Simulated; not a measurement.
## LiTiS$_{2}$

```xyz
4
Lattice="3.4079 0.0000 0.0000 -1.7040 2.9513 0.0000 0.0000 0.0000 5.6989" Properties=species:S:1:pos:R:3 pbc="T T T"
Li    0.0000    0.0000    2.8495
Ti    0.0000    0.0000    0.0000
S     0.0000    1.9676    1.4247
S     1.7040    0.9838    4.2742
```

Atoms are numbered in the order listed.

The cell comes from COD entry 1508368, which wasn't checked; take it as a given geometry. Its inner coordinates are ideal values, not refined ones.

Spin polarisation is left out, and whether a magnetic state lies lower isn't shown here.

Levels of theory: DFT, PBE, all-electron LAPW, scalar-relativistic; DFT, PBE, PAW with the program's default frozen-core files, scalar-relativistic.

For LAPW: a Γ-centred 11×11×6 k mesh, Fermi–Dirac smearing of 0.05 eV, basis error target 1 meV/atom, no spin polarisation. PAW takes a cutoff of 420 eV at this cell. The runs share mesh, smearing and spin set-up. Values come from LAPW unless marked.

```yaml
Löwdin_charges_with_0.21_e_of_the_cell_spilling_out_of_the_atomic_basis_so_their_sizes_and_signs_hang_on_that_basis: Li1 0.65, Ti2 0.66, S3 -0.54 e
Pressure_at_this_cell: 8.59 GPa
Band_gap: "none: with an odd electron count and no spin polarisation the bands can't all be full, a metal in this set-up (spin order or a larger cell could open a gap)"
Bader_charges_from_the_PAW_run: Li1 +0.86, Ti2 +1.60, S3 -1.23 e
Density_of_states_at_the_Fermi_level_0.2_eV_bin: 2.50 states/eV per cell
Volume_per_atom: 14.33 Å³
```

(1) Give the computed value. Stress xx, yy, zz (compression positive).

(2) Give the computed value. Largest force.

Answers

(1) 5.79, 5.79, 14.18 GPa.

(2) 0.118 eV/Å on S3.

Run times: of two timed runs behind this (inputs of 4 atoms), the shorter took 36 s of wall time and the longer 55 s, on one thread of Arm Neoverse V1. Launch command: `dft run input.yaml --threads 1 --pin off --max-ram 3072MiB --backend cpu --events-out ev --progress --plain --runs-dir out`. The hosts were shared with other jobs. The program was a development build.
